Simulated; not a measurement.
Magnetic orders of TiIN

These are results of DFT r2SCAN, scalar-relativistic, plane waves, PAW, not measurements.

```cif
data_structure
_symmetry_space_group_name_H-M 'P 1'
_symmetry_Int_Tables_number 1
_cell_length_a 3.5150
_cell_length_b 3.9410
_cell_length_c 8.9550
_cell_angle_alpha 90.000
_cell_angle_beta 90.000
_cell_angle_gamma 90.000
_cell_volume 124.05
loop_
_atom_site_label
_atom_site_type_symbol
_atom_site_fract_x
_atom_site_fract_y
_atom_site_fract_z
_atom_site_occupancy
Ti1 Ti 0.00000 0.50000 0.08000 1
Ti2 Ti 0.50000 0.00000 0.92000 1
I1 I 0.50000 0.50000 0.31500 1
I2 I 0.00000 0.00000 0.68500 1
N1 N 0.50000 0.50000 0.97000 1
N2 N 0.00000 0.00000 0.03000 1
```

The plane-wave cutoff is 500 eV, the Γ-centred k-mesh is 10×10×4 and the occupation rule is Gaussian smearing, 0.01 eV. The list of starting moments (μB, in atom order) is 2.5 2.5 0 0 0 0. The check for lower electronic states after the SCF is off.

All runs keep this geometry, which isn't relaxed for the lowest state (largest force there 0.782 eV/Å, pressure 2.7 GPa) and needn't be a stable compound; relaxing each order can shift differences of a few meV. Site moments are spin moments in atom-centred spheres that scale with the neighbour distance. The states are those that the runs reached from these starts; a lower one can exist. No antiferromagnetic start is among these.

Question: Starts tried: no spin; large parallel starting moments. Which state comes out lowest, and what are the moments?

Answer: All starts lose their moments; the cell is non-magnetic at this level.

```
                          start ends energy above lowest (meV/atom) site moments (μB) gap on mesh (eV) P (GPa)
                        no spin non-magnetic                            0.00     none over 0.05              0.34      2.7
large parallel starting moments non-magnetic                            0.00     none over 0.05              0.34      2.7
```

Cost: 2 runs of about 6 core-minutes in all, on AMD EPYC 7B13 (Zen 3) (shared hosts).